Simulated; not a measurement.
Crystal: SiNi3.

```
Ni Si
1.0
     3.54200    0.00000    0.00000
     0.00000    3.54200    0.00000
     0.00000    0.00000    3.54200
Ni Si
3 1
Direct
  0.50000 0.50000 0.00000
  0.50000 0.00000 0.50000
  0.00000 0.50000 0.50000
  0.00000 0.00000 0.00000
```

Base run:

* Program: an electronic-structure code
* Functional: PBE
* Potentials or basis: all-electron LAPW, scalar-relativistic
* Cutoff: 283 eV (chosen from the basis error)
* Basis error allowed: 0.002 eV/atom
* k mesh: 8 × 8 × 8
* Occupations: fermi-dirac, width 0.05 eV
* Spin: collinear spin, ferromagnetic start
* Starting moments: [1.0, 1.0, 1.0, 0.0] μB

Its results: pressure -6.0 GPa; net moment 0.00 μB per cell.

Task: The run is repeated on the same cell with these changes: functional from PBE to r2SCAN. What comes out?

Result: Pressure -13.6 GPa; net moment 0.18 μB per cell; site moments Ni +0.07; Si -0.01 μB.

Caveats: the starting moments weren't kept.

Wall times with 4 atoms in the input: PBE band structure, 16 s; r2SCAN band structure, 27 s. They ran on 4 threads of Intel Xeon Platinum 8488C (Sapphire Rapids). This isn't a like-for-like benchmark. The hosts were shared with other jobs. The program was a development build.
